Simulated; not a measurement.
# Convergence of CdAg

```yaml
crystal:
  lattice:
    - [3.33000, 0.00000, 0.00000]
    - [0.00000, 3.33000, 0.00000]
    - [0.00000, 0.00000, 3.33000]
  atoms:
    - { symbol: Cd, position: [0.50000, 0.50000, 0.50000] }
    - { symbol: Ag, position: [0.00000, 0.00000, 0.00000] }
```

Atom numbers follow the list: Cd1, Ag2.

Conventional cell: a = 3.330 Å, b = 3.330 Å, c = 3.330 Å, α = 90.00°, β = 90.00°, γ = 90.00°. Cd (atom 1) has 8 Ag at 2.88 Å as nearest neighbours. Ag (atom 2) is surrounded by 8 Cd at 2.88 Å.

The cell is COD entry 9008796, as deposited and not checked against the literature; nothing was relaxed.

The calculation used DFT, PBE, all-electron LAPW, scalar-relativistic.

Numerical set-up: a Γ-centred 12×12×12 k mesh, Fermi–Dirac smearing of 0.05 eV, basis error target 0.25 meV/atom, no spin polarisation. One setting is then changed at a time.

```json
{"LAPW cutoff (eV)": "278 (base)", "free energy less the base's (meV/atom)": "0.0", "P (GPa)": "4.41"}
{"LAPW cutoff (eV)": "120", "free energy less the base's (meV/atom)": "44.5", "P (GPa)": "4.91"}
{"LAPW cutoff (eV)": "260", "free energy less the base's (meV/atom)": "0.0", "P (GPa)": "4.41"}
{"LAPW cutoff (eV)": "320", "free energy less the base's (meV/atom)": "0.0", "P (GPa)": "4.41"}
{"LAPW cutoff (eV)": "500", "free energy less the base's (meV/atom)": "0.0", "P (GPa)": "4.41"}
```

Timing: 5 timed runs behind this (inputs of 2 atoms) took 26 to 88 s of wall time each (median 44 s), on one thread of Arm Neoverse V1 (where recorded). Launch command of the longest: `dft run input.yaml --threads 1 --pin off --max-ram 2048MiB --backend cpu --events-out ev --progress --plain --runs-dir out`. Some hosts were shared, and the program was a development build.
